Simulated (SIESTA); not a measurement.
Runs of SIESTA 5.4.2 on Cu2AgO4. The cell holds a slab with vacuum, 7 atoms: a = 3.039 Å, b = 3.039 Å, c = 23.259 Å, α = 90.00°, β = 90.00°, γ = 120.00°. 

```csv
level,U,gap on the mesh (eV),largest force (eV/Å)
PBE+U,"Ag d U = 8 eV, Cu d U = 8 eV",none,(b)
PBE,-,none,1.23
PBE+U,"Ag d U = 6 eV, Cu d U = 6 eV",none,(a)
PBE+U,"Ag d U = 2 eV, Cu d U = 2 eV",none,1.15
PBE+U,"Ag d U = 4 eV, Cu d U = 4 eV",none,1.08
```

Alike in all rows: task density of states; potentials or basis PseudoDojo 0.4 standard (PBE files), DZP (energy shift 0.003 Ry; two zetas on semicore shells); no spin polarisation; cell as given; k mesh 10 × 10 × 1; smearing fermi-dirac 0.05 eV; grid cutoff 800 Ry; energy shift 0.003 Ry.

Problem. Estimate the missing entries.

Solution. (a) 1.00; (b) 0.92.

Caveats: the basis of atomic orbitals isn't converged, which shifts pressures, moduli and gaps; an odd number of electrons without spin polarisation forces a metal; a magnetic or distorted state may lie lower; the run has no spin polarisation; U without spin polarisation on a metal has little footing (some runs); semilocal functionals often make such compounds metallic where correlation or magnetic order opens a gap, which also shifts bond lengths (some runs).

A k mesh can miss the band edges, and the runs leave out spin-orbit coupling on Ag.

A gap of «none» marks a metal or a gap under the smearing width.

Time and hardware: 5 timed runs behind this (inputs of 7 atoms) took 84 s to 2.9 min of wall time each (median 2.6 min), on one thread of Intel Xeon 6975P-C (Granite Rapids). The hosts were shared with other jobs.
